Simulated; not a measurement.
SrMg2:

```
CELL_PARAMETERS angstrom
4.00159 0.00000 0.00000
-2.00080 3.46548 0.00000
0.00000 0.00000 15.09502
ATOMIC_POSITIONS crystal
Sr 0.66667 0.33333 0.38425
Sr 0.33333 0.66667 0.61575
Mg 0.66667 0.33333 0.06557
Mg 0.33333 0.66667 0.20254
Mg 0.66667 0.33333 0.79746
Mg 0.33333 0.66667 0.93443
```

The cell comes from a database or a generator and needn't be the stable form of this composition.

| Item | Value |
| --- | --- |
| Program | unnamed code |
| Task | single point |
| Functional | PBE |
| Potentials or basis | built-in PAW |
| Cutoff | 420 eV (not typed: the program's choice for these potentials) |
| k mesh | 8 × 8 × 2 |
| Occupations | fermi-dirac, width 0.05 eV |
| Spin | no spin polarisation |

On this cell: pressure 0.1 GPa; largest force 0.100 eV/Å; band gap on the k mesh none (metal or under the smearing width).

The same run follows on a disturbed copy (atoms moved at random, drawn with an rms of 0.05 Å):

```
Sr Mg
1.0
     4.00159    0.00000    0.00000
    -2.00080    3.46548    0.00000
     0.00000    0.00000   15.09502
Sr Mg
2 4
Direct
  0.65070 0.32294 0.38102
  0.33060 0.66859 0.61443
  0.67023 0.33294 0.06742
  0.33144 0.67202 0.20442
  0.66314 0.34157 0.79766
  0.33649 0.66991 0.93449
```

**Question.** What changes?

**Answer.** The energy (extrapolated to zero smearing) moves by +0.2 meV/atom; pressure 0.1 GPa; largest force 0.107 eV/Å; band gap on the k mesh none (metal or under the smearing width).

Forces in eV/Å, atoms in the order of the input:
```
Sr   0.018  0.038  0.028
Sr  -0.011  0.003  0.106
Mg  -0.034  0.025  0.019
Mg   0.012 -0.044 -0.059
Mg   0.037 -0.024 -0.087
Mg  -0.022  0.003 -0.008
```

Stress tensor (GPa, compression positive):
```
-0.46 -0.04  0.01
-0.04 -0.34  0.05
 0.01  0.05  1.14
```

Run times: of two timed runs behind this (PBE single point; inputs of 6 atoms), the shorter took 6.6 s of wall time and the longer 27 s, on 2 threads of Intel Xeon at 2.5 GHz (Skylake/Cascade Lake). Launch command: `dft run input.yaml --threads 2 --pin off --max-ram 5120MiB --backend cpu --events-out ev --progress --plain --runs-dir out`. The hosts were shared, and the program was a development build.
